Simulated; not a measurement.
**AlP: the cell at several levels of theory**

One table from this session's results is given with a row withheld; the runs are named, their logs left out.

Code: an electronic-structure code. PAW datasets, plane waves, zero pressure. Computed at 0 K without zero-point motion; spin polarisation is off.

## Starting point

Space group P6_3mc (No. 186), hexagonal; conventional cell a = 3.863 Å, c = 6.341 Å, 20.49 Å³ an atom. Near Al stand 4 P at 2.37–2.38 Å; near P stand 4 Al at 2.37–2.38 Å.

Structure file:

```
Al P
1.0
     3.86348    0.00000    0.00000
    -1.93174    3.34587    0.00000
     0.00000    0.00000    6.34144
Al P
2 2
Cartesian
  0.0000 2.2306 0.0004
  1.9317 1.1153 3.1712
  0.0000 2.2306 2.3776
  1.9317 1.1153 5.5483
```

Set-up of the first run:

Input file input.yaml:

```yaml
crystal:
  lattice:
    - [3.8634827889, 0.0, 0.0]
    - [-1.9317413945, 3.3458742423, 0.0]
    - [0.0, 0.0, 6.34144315]
  atoms:
    - { symbol: Al, position: [0.33333333, 0.66666667, 6.9e-05] }
    - { symbol: Al, position: [0.66666667, 0.33333333, 0.500069] }
    - { symbol: P, position: [0.33333333, 0.66666667, 0.374931] }
    - { symbol: P, position: [0.66666667, 0.33333333, 0.874931] }
kpoints:
  mp_grid: { grid: [12, 12, 4] }
hamiltonian:
  xc: pbe
scf:
  occupations: { method: fermi_dirac, width: 0.02 }
relax:
  f_tol: 0.005
  cell: {}
output:
  write_density: true
  write_potential: true
  elf: true
  volumetric_format: npy
```

Started as:

```console
> dft run input.yaml --threads 2 --pin off --max-ram 2211MiB --backend cpu --events-out ev --progress --plain --runs-dir out
```

Steps of the session up to this table: Relaxation with PBE; Relaxation with r2SCAN; Relaxing with PBEsol; LDA: cell and atoms; Relaxation with HSE06.

One table of the session follows, with a row left open; its other results are not shown here.

| level | a (Å) | c (Å) | volume (Å³/atom) |
| --- | --- | --- | --- |
| PBE | ? | ? | ? |
| r2SCAN | 3.867 | 6.352 | 20.561 |
| PBEsol | 3.861 | 6.339 | 20.460 |
| LDA | 3.834 | 6.298 | 20.046 |
| HSE06 | 3.868 | 6.341 | 20.537 |

Q: Estimate the row for PBE from the others.

As computed: a (Å): 3.888; c (Å): 6.381; volume (Å³/atom): 20.879. In the column «a (Å)» it is the highest.

**Reading.** The first relaxation changed the volume by +1.9 % from the start. The volume runs from LDA (least) to PBE (most), a spread of 4.2 %, or 1.4 % in length if all axes shared it alike. The meshes differ: PBE 12×12×4, r2SCAN 12×12×4, PBEsol 12×12×4, LDA 12×12×4, HSE06 6×6×4.

Wall times with 4 atoms in the input: LDA relaxation, 4.3 s; PBEsol relaxation, 4.6 s; PBE relaxation, 5.3 s; r2SCAN relaxation, 9.7 s; HSE06 relaxation, 50 s. They ran on 2 threads of AMD EPYC 9R45 (Zen 5). Each time covers all that its run computed. The hosts were shared, so the times are rough. The program was a development build.
